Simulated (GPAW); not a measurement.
# TiCd (P4/nmm) in GPAW: convergence with k mesh

Aim: find how far k mesh must go before the results for TiCd settle, at r2SCAN. This setting moves, with any that are tied to it; all else stays.

Everything below comes from runs of GPAW 26.7.0. Logs are shortened: lines on timing, memory, paths and dates and some standing lists are left out, and cuts for length are marked. The log counts tension as positive stress, the text compression.

## 1. Starting point

It takes space group P4/nmm (No. 129, tetragonal). The conventional cell has a = 2.904 Å, b = 2.904 Å, c = 8.954 Å, α = 90.00°, β = 90.00°, γ = 90.00°. Cd (site symmetry 4mm) is surrounded by 8 Cd at 2.90 to 3.10 Å and 4 Ti at 3.12 Å. Ti (site symmetry 4mm) is surrounded by 8 Ti at 2.82 to 2.90 Å and 4 Cd at 3.12 Å.

## 2. With k mesh 2 × 2 × 1

run.py

```python
from ase import Atoms
from ase.dft.bandgap import bandgap
from ase.io import write
from ase.units import GPa
from gpaw import GPAW, PW

atoms = Atoms(['Cd', 'Cd', 'Ti', 'Ti'],
              cell=[[2.904, 0.0, 0.0],
                    [0.0, 2.904, 0.0],
                    [0.0, 0.0, 8.954]],
              scaled_positions=[[0.5, 0.0, 0.87],
                                [0.0, 0.5, 0.13],
                                [0.5, 0.0, 0.392],
                                [0.0, 0.5, 0.608]],
              pbc=True)

calc = GPAW(mode=PW(600),
            xc='MGGA_X_R2SCAN+MGGA_C_R2SCAN',
            kpts={'size': (2, 2, 1), 'gamma': True},
            occupations={'name': 'fermi-dirac', 'width': 0.05},
            nbands=41,
            convergence={'density': 1e-05, 'energy': 1e-05},
            maxiter=100,
            txt='gpaw.txt')
atoms.calc = calc
energy = atoms.get_potential_energy()
forces = atoms.get_forces()
stress = atoms.get_stress()
calc.write('gs.gpw')
write('result.traj', atoms)
print(f'Energy: {energy:.6f} eV')
print('Forces (eV/A):')
print(forces.round(4))
print('Stress (GPa):', (stress / GPa).round(3))
print('Fermi level:', round(calc.get_fermi_level(), 4), 'eV')
print(f'Gap: {bandgap(calc)[0]:.4f} eV, direct: {bandgap(calc, direct=True)[0]:.4f} eV')
```

Potentials or basis: GPAW PAW data sets (gpaw-data 1.2.1), pw.

Run with:

```
$ OMP_NUM_THREADS=1 python run.py
```

Run time: 32 s. Hardware: 1 thread of Arm Neoverse V1, shared host; peak memory 0.33 GiB.

Results:

```yaml
Free_energy: -52.7422 eV
Pressure: -1.8 GPa
Largest_force: 1.410 eV/Å
Band_gap_on_the_k_mesh: none (metal or under the smearing width)
```

## 3. With k mesh 3 × 3 × 1

Changes to run.py since step 2:

```diff
@@ -18,3 +18,3 @@
             xc='MGGA_X_R2SCAN+MGGA_C_R2SCAN',
-            kpts={'size': (2, 2, 1), 'gamma': True},
+            kpts={'size': (3, 3, 1), 'gamma': True},
             occupations={'name': 'fermi-dirac', 'width': 0.05},
```

Potentials or basis: GPAW PAW data sets (gpaw-data 1.2.1), pw.

Run with:

```
$ OMP_NUM_THREADS=1 python run.py
```

Wall time 30 s (1 thread of Arm Neoverse V1, shared host); peak memory 0.33 GiB.

Results:

```
Free energy            : -53.1538 eV
Pressure               : -2.5 GPa
Largest force          : 0.837 eV/Å
Band gap on the k mesh : 0.76 eV, indirect (least direct gap 0.80 eV)
```

## 4. With k mesh 4 × 4 × 2

Changes to run.py since step 3:

```diff
@@ -18,3 +18,3 @@
             xc='MGGA_X_R2SCAN+MGGA_C_R2SCAN',
-            kpts={'size': (3, 3, 1), 'gamma': True},
+            kpts={'size': (4, 4, 2), 'gamma': True},
             occupations={'name': 'fermi-dirac', 'width': 0.05},
```

Run with:

```
$ OMP_NUM_THREADS=1 python run.py
```

Wall time 88 s (1 thread of Arm Neoverse V1, shared host); peak memory 0.35 GiB.

Results:

* Free energy: -53.0359 eV
* Pressure: -1.3 GPa
* Largest force: 0.377 eV/Å
* Band gap on the k mesh: none (metal or under the smearing width)

## 5. With k mesh 5 × 5 × 2

Changes to run.py since step 4:

```diff
@@ -18,3 +18,3 @@
             xc='MGGA_X_R2SCAN+MGGA_C_R2SCAN',
-            kpts={'size': (4, 4, 2), 'gamma': True},
+            kpts={'size': (5, 5, 2), 'gamma': True},
             occupations={'name': 'fermi-dirac', 'width': 0.05},
```

Run with:

```
$ OMP_NUM_THREADS=1 python run.py
```

Wall time 99 s (1 thread of Arm Neoverse V1, shared host); peak memory 0.35 GiB.

Results (log left out):

| Property | Result |
| --- | --- |
| Free energy | -52.8198 eV |
| Pressure | -0.7 GPa |
| Largest force | 0.227 eV/Å |
| Band gap on the k mesh | none (metal or under the smearing width) |

## 6. With k mesh 6 × 6 × 2

Changes to run.py since step 5:

```diff
@@ -18,3 +18,3 @@
             xc='MGGA_X_R2SCAN+MGGA_C_R2SCAN',
-            kpts={'size': (5, 5, 2), 'gamma': True},
+            kpts={'size': (6, 6, 2), 'gamma': True},
             occupations={'name': 'fermi-dirac', 'width': 0.05},
```

Potentials or basis: GPAW PAW data sets (gpaw-data 1.2.1), pw.

Run with:

```
$ OMP_NUM_THREADS=1 python run.py
```

Wall time 2.5 min (1 thread of Arm Neoverse V1, shared host); peak memory 0.36 GiB.

Results (log left out):

```
Free energy            : -52.8628 eV
Pressure               : -1.0 GPa
Largest force          : 0.289 eV/Å
Band gap on the k mesh : none (metal or under the smearing width)
```

## 7. With k mesh 7 × 7 × 3

Changes to run.py since step 6:

```diff
@@ -18,3 +18,3 @@
             xc='MGGA_X_R2SCAN+MGGA_C_R2SCAN',
-            kpts={'size': (6, 6, 2), 'gamma': True},
+            kpts={'size': (7, 7, 3), 'gamma': True},
             occupations={'name': 'fermi-dirac', 'width': 0.05},
```

Run with:

```
$ OMP_NUM_THREADS=1 python run.py
```

Wall time 2.7 min (1 thread of Arm Neoverse V1, shared host); peak memory 0.36 GiB.

Results (log left out):

```
Free energy            : -52.9012 eV
Pressure               : -1.0 GPa
Largest force          : 0.199 eV/Å
Band gap on the k mesh : none (metal or under the smearing width)
```

## 8. With k mesh 8 × 8 × 3

Changes to run.py since step 7:

```diff
@@ -18,3 +18,3 @@
             xc='MGGA_X_R2SCAN+MGGA_C_R2SCAN',
-            kpts={'size': (7, 7, 3), 'gamma': True},
+            kpts={'size': (8, 8, 3), 'gamma': True},
             occupations={'name': 'fermi-dirac', 'width': 0.05},
```

Potentials or basis: GPAW PAW data sets (gpaw-data 1.2.1), pw.

Run with:

```
$ OMP_NUM_THREADS=1 python run.py
```

gpaw.txt:

```text
__  _  _
 | _ |_)|_||  |
 |__||  | ||/\| - 26.7.0

Input parameters:
  mode=PW(ecut=600.0),
  convergence={'density': 1e-05, 'energy': 1e-05},
  kpts=MonkhorstPack(size=(8, 8, 3), gamma=True),
  maxiter=100,
  nbands=41,
  occupations=Occupations(name='fermi-dirac', width=0.05),
  xc=XC(name='MGGA_X_R2SCAN+MGGA_C_R2SCAN')

Diagonalizing LCAO Hamiltonian
Converting LCAO to pw mode
   .------.
  /|      |
 * |      |
 | |Cd    |
 | |      |
 |Ti      |
 | |      |
 | |      |
 | |      |
 | |Ti    |
 | |      |
 |Cd------.
 |/      /
 *------*

Atoms  # Å, Bohr magnetons
|   | symbol |        x |        y |        z |    initial magnetic moments |
|---|--------|----------|----------|----------|-----------------------------|
| 0 |     Cd | 1.452000 | 0.000000 | 7.789980 | ( 0.0000,  0.0000,  0.0000) |
| 1 |     Cd | 0.000000 | 1.452000 | 1.164020 | ( 0.0000,  0.0000,  0.0000) |
| 2 |     Ti | 1.452000 | 0.000000 | 3.509968 | ( 0.0000,  0.0000,  0.0000) |
| 3 |     Ti | 0.000000 | 1.452000 | 5.444032 | ( 0.0000,  0.0000,  0.0000) |

Unit cell  # Å
| periodic |        x |        y |        z |  lengths |    angles |
|----------|----------|----------|----------|----------|-----------|
|      yes | 2.904000 | 0.000000 | 0.000000 | 2.904000 | 90.000000 |
|      yes | 0.000000 | 2.904000 | 0.000000 | 2.904000 | 90.000000 |
|      yes | 0.000000 | 0.000000 | 8.954000 | 8.954000 | 90.000000 |

Number of symmetries: 8
Symmetry operations  # r_c * U_cc + t_c -> r_c
|   | kind |            matrix            |
|---|------|------------------------------|
| 0 |  E   |  1, 0, 0,  0, 1, 0,  0, 0, 1 |
| 1 |  σ   |  1, 0, 0,  0,-1, 0,  0, 0, 1 |
| 2 |  C2  |  0, 1, 0,  1, 0, 0,  0, 0,-1 |
| 3 |  S4  |  0, 1, 0, -1, 0, 0,  0, 0,-1 |
| 4 |  S4  |  0,-1, 0,  1, 0, 0,  0, 0,-1 |
| 5 |  C2  |  0,-1, 0, -1, 0, 0,  0, 0,-1 |
| 6 |  σ   | -1, 0, 0,  0, 1, 0,  0, 0, 1 |
| 7 |  C2  | -1, 0, 0,  0,-1, 0,  0, 0, 1 |

BZ-sampling:
  Number of BZ points: 192
  Number of IBZ points: 30

  Monkhorst-Pack size: [8, 8, 3]
  Monkhorst-Pack shift: [0.0625, 0.0625, 0.0]

[... 89 lines left out ...]

Reference energy: -350794.265236  # eV

eigensolver:
  PPCG
  Converge bands: occupied
  niter=2

density mixing:
  MSR1-Mixer
  Pratt-step length: 0.05
  Maximum mixing coefficient: 0.75
  Old densities: 10
  SVD Regularization: 0.005
  Good broyden scale: 1.0
  Trust region scale: 1.0
  Backstep threshold: 4.0
  History deletion threshold: 6.0
  Fourier metric: weight=20.0, sigma=0.015

occupation numbers:
  Fermi-Dirac:
    width: 0.0500  # eV

poisson solver:
  ecut: 4800.0  # eV

xc functional:
  name: MGGA_X_R2SCAN+MGGA_C_R2SCAN with 2 nearest neighbor stencil

convergence criteria:
[... 6 lines left out ...]
|iter     | |      energy | eigst |  dens |
|---------|-|-------------|-------|-------|
|iter:   1| |  -65.829067 | +0.13 |       |
|iter:   2| |  -53.618940 | -1.13 | -1.16 |
|iter:   3| |  -53.018072 | -1.72 | -1.34 |
|iter:   4| |  -52.804763 | -1.76 | -1.41 |
|iter:   5| |  -52.812977 | -2.02 | -1.64 |
|iter:   6| |  -52.845939 | -2.76 | -1.95 |
|iter:   7| |  -52.850396 | -3.50 | -2.44 |
|iter:   8| |  -52.850459 | -4.81 | -3.19 |
|iter:   9| |  -52.850476c| -6.04 | -3.71 |
|iter:  10| |  -52.850474c| -6.93 | -4.16 |
|iter:  11| |  -52.850475c| -8.15c| -4.75 |
|iter:  12| |  -52.850474c| -7.88c| -5.31c|

Converged in 12 steps
Energy contributions relative to reference atoms: (reference = -350794.265236)

Energy contributions:
  Kinetic:          31.082091
  Coulomb:         -26.737509
  Zero:             -0.113911
  External:          0.000000
  Xc:              -57.069206
  Entropy:          -0.023879
  Spinorbit:         0.000000
  ----------------------------
  Free energy:     -52.862414
  Extrapolated:    -52.850474

dipole moment: (-18.862975, -18.862975, -0.000042)  # |e|*Ang

Fermi level: 8.304
Eigenvalues  # (at kpt = [0.000, 0.000, 0.000])
| band index |      eig [eV] | occ [0-2] |
|------------|---------------|-----------|
|          0 |       -51.076 |     2.000 |
|        ... |               |           |
|         16 |        -0.290 |     2.000 |
|         17 |        -0.290 |     2.000 |
|         18 |        -0.191 |     2.000 |
|         19 |         2.201 |     2.000 |
|         20 |         3.103 |     2.000 |
|         21 |         6.317 |     2.000 |
[... 8 lines left out ...]
|         30 |        11.242 |     0.000 |
|         31 |        11.665 |     0.000 |
|        ... |               |           |
|         40 |        22.935 |     0.000 |

No gap
No difference between direct/indirect transitions

Forces  # eV/Ang
|       x |       y |        z |
|---------|---------|----------|
| 0.00000 | 0.00000 | -0.16659 |  # Cd   0
| 0.00000 | 0.00000 |  0.16659 |  # Cd   1
| 0.00000 | 0.00000 | -0.22420 |  # Ti   2
| 0.00000 | 0.00000 |  0.22420 |  # Ti   3

Stress tensor  # eV/Ang^3
|        x |        y |        z |
|----------|----------|----------|
| 0.006884 | 0.000000 | 0.000000 |
| 0.000000 | 0.006884 | 0.000000 |
| 0.000000 | 0.000000 | 0.004575 |

# Writing to gs.gpw (mode='')
```

It took 3.7 min on 1 thread of Arm Neoverse V1, shared host; peak memory 0.39 GiB.

What came out:

| Quantity | Value |
| --- | --- |
| Free energy | -52.8624 eV |
| Pressure | -1.0 GPa |
| Largest force | 0.224 eV/Å |
| Band gap on the k mesh | none (metal or under the smearing width) |

## 9. The series at a glance

```csv
k mesh,"energy less the tightest run, at zero smearing (meV/atom)",pressure (GPa),largest force (eV/Å),gap on the mesh (eV),SCF cycles,CPU time (s),peak memory (GiB)
2 × 2 × 1,35.38,-1.81,1.410,0.000,14,32,0.33
3 × 3 × 1,-75.77,-2.51,0.837,0.763,13,30,0.33
4 × 4 × 2,-44.03,-1.31,0.377,0.000,12,88,0.35
5 × 5 × 2,10.78,-0.73,0.227,0.000,13,99,0.35
6 × 6 × 2,1.39,-0.98,0.289,0.000,12,150,0.36
7 × 7 × 3,-10.26,-1.00,0.199,0.000,13,160,0.36
8 × 8 × 3,0.00,-0.98,0.224,0.000,12,220,0.39
```

Against the tightest run, the pressure stays within 0.1 GPa from 6 × 6 × 2 on; the gap on the mesh stays within 0.01 eV from 4 × 4 × 2 on. Not settled before the last step: the energy (to 1 meV/atom), the largest force (to 0.005 eV/Å). Meshes of other sizes hit other points, so gaps and Fermi surfaces needn't settle smoothly. The tightest run that finished is the yardstick and may itself not be fully converged.

Caveats: the PAW data sets were made with another functional, which shifts forces and pressure a little.
